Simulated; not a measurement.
# YTlS$_{2}$: all-electron results

```
Y Tl S
1.0
     2.00991    1.16042    7.48822
    -2.00991    1.16042    7.48822
     0.00000   -2.32085    7.48822
Y Tl S
1 1 2
Direct
  0.00000 0.00000 0.00000
  0.50000 0.50000 0.50000
  0.73287 0.73287 0.73287
  0.26713 0.26713 0.26713
```

Atoms are numbered in the order listed.

The cell is the one relaxed in the Materials Project (mp-1066131), not relaxed further here; entries there can be hypothetical.

Spin–orbit coupling is left out, though it moves levels of the heavy atoms by tenths of an eV or more.

Methods: DFT, r2SCAN, all-electron LAPW, scalar-relativistic; DFT, r2SCAN, PAW with the program's default frozen-core files, scalar-relativistic; DFT, r2SCAN, all-electron PAW with datasets made for the crystal, scalar-relativistic.

For LAPW: a Γ-centred 7×7×7 k mesh, Fermi–Dirac smearing of 0.01 eV, basis error target 1 meV/atom, no spin polarisation. PAW takes a cutoff of 500 eV at this cell (files made with PBE, cores remade for this functional). The crystal-made all-electron datasets (AE datasets) take a cutoff of 240 eV at this cell. The runs share mesh, smearing and spin set-up. Values come from LAPW unless marked.

Spin–orbit coupling is left out, which moves gradients at and beside heavy atoms by some per cent and at worst by a factor of two.

```yaml
Pressure_at_this_cell: 0.06 GPa
Volume_per_atom: 26.20 Å³
```

(1) Largest force: what does the calculation give?

(2) Predict this quantity. Band gap.

(3) Give the computed value. Stress xx, yy, zz (compression positive).

(4) Predict this quantity. Smallest direct gap on the path.

(5) Bader charges (from the PAW run): what does the calculation give?

(6) Field gradients Vzz (crystal-made datasets): what does the calculation give?

(7) Give the computed value. Löwdin charges (with 0.09 e of the cell spilling out of the atomic basis, so their sizes and signs hang on that basis).

## Answers

(1) 0.008 eV/Å on S3.

(2) 1.79 eV, indirect from T (0.5, 0.5, 0.5) to F (0.5, 0, 0.5).

(3) 0.02, 0.02, 0.12 GPa.

(4) 2.92 eV.

(5) Y1 +2.03, Tl2 +0.62, S3 -1.33 e.

(6) Y1 1.91 (η = 0.00), Tl2 -7.50 (η = 0.00), S3 1.03 (η = 0.00) in 10²¹ V/m².

(7) Y1 0.85, Tl2 0.21, S3 -0.49 e.

Run times: 3 timed runs behind this (inputs of 4 atoms) took 62 to 76 s of wall time each, on one thread of Intel Xeon Platinum 8259CL (Skylake/Cascade Lake). Launch command: `dft run input.yaml --threads 1 --pin off --max-ram 4096MiB --backend cpu --events-out ev --progress --plain --runs-dir out`. The hosts were shared, and the program was a development build.
